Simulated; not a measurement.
Clean, relaxed (001) surface of P, space group Cmce (No. 64) (top face towards +c; atoms held fixed, by place in the list: 1, 2, 3, 4, 5, 6):

```yaml
crystal:
  lattice:
    - [6.64505, 0.00000, 0.00000]
    - [-1.66126, 5.09576, 0.00000]
    - [0.00000, 0.00000, 22.65107]
  atoms:
    - { symbol: P, position: [0.44681, 0.78724, 0.37526] }
    - { symbol: P, position: [0.94681, 0.78724, 0.37526] }
    - { symbol: P, position: [0.19681, 0.78724, 0.44078] }
    - { symbol: P, position: [0.69681, 0.78724, 0.44078] }
    - { symbol: P, position: [0.30319, 0.21276, 0.46724] }
    - { symbol: P, position: [0.80319, 0.21276, 0.46724] }
    - { symbol: P, position: [0.04792, 0.19180, 0.53309] }
    - { symbol: P, position: [0.54792, 0.19180, 0.53309] }
    - { symbol: P, position: [0.43971, 0.76199, 0.54870] }
    - { symbol: P, position: [0.93971, 0.76199, 0.54870] }
    - { symbol: P, position: [0.17117, 0.68867, 0.60941] }
    - { symbol: P, position: [0.67117, 0.68867, 0.60941] }
```

These are results of DFT PBE+D3(BJ), scalar-relativistic, plane waves, PAW, not measurements. Plane waves to 420 eV, a k mesh through Γ of 5×6×1 on the computed 12-atom cell and Gaussian smearing (0.10 eV); no spin polarisation. The cell repeats along c with a dipole correction in the vacuum.

The adsorption energy is E(slab + adsorbate) − E(slab) − E(free adsorbate, spin-polarised where open-shell). With the adsorbate the cell is lengthened along c to keep the vacuum.

Q: K (atom) is put at the bridge (P-P) at (0.67, 0.19) site, one adsorbate per 33.9 Å². What structure does it relax to?

A: E_ads = -3.07 eV. Contacts: K–P 3.08 Å, K–P 3.11 Å, K–P 3.23 Å, K–P 3.55 Å.

```
CELL_PARAMETERS angstrom
6.64505 0.00000 0.00000
-1.66126 5.09576 0.00000
0.00000 0.00000 24.65107
ATOMIC_POSITIONS crystal
P 0.44681 0.78724 0.34481
P 0.94681 0.78724 0.34481
P 0.19681 0.78724 0.40502
P 0.69681 0.78724 0.40502
P 0.30319 0.21276 0.42933
P 0.80319 0.21276 0.42933
P 0.05517 0.21042 0.48897
P 0.55225 0.21856 0.48880
P 0.45145 0.79689 0.51444
P 0.94198 0.78960 0.51477
P 0.18442 0.73935 0.57004
P 0.70876 0.83955 0.57327
K 0.41452 0.29660 0.61188
```

Each end is the local minimum or symmetric point that its start leads to. The slab is only 5.7 Å thick, so the energies aren't converged with thickness.

In some of the runs charge leaks into the vacuum, so their work functions can be off.

Wall time of the runs, where recorded: PBE+D3(BJ) single point, 46 s on one thread; PBE+D3(BJ) cell relaxation (4 atoms), 1.7 min on one thread; PBE+D3(BJ) relaxation (4 runs, 12 to 13 atoms), 72 s to 13 min each on 2 to 4 threads. They ran on various AMD EPYC and Intel Xeon processors (where recorded). Launch command of the longest: `dft run input.yaml --threads 2 --pin off --max-ram 5120MiB --backend cpu --events-out ev --progress --plain --runs-dir out`. Each time covers all that its run computed. Some hosts were shared with other jobs. The program was a development build.
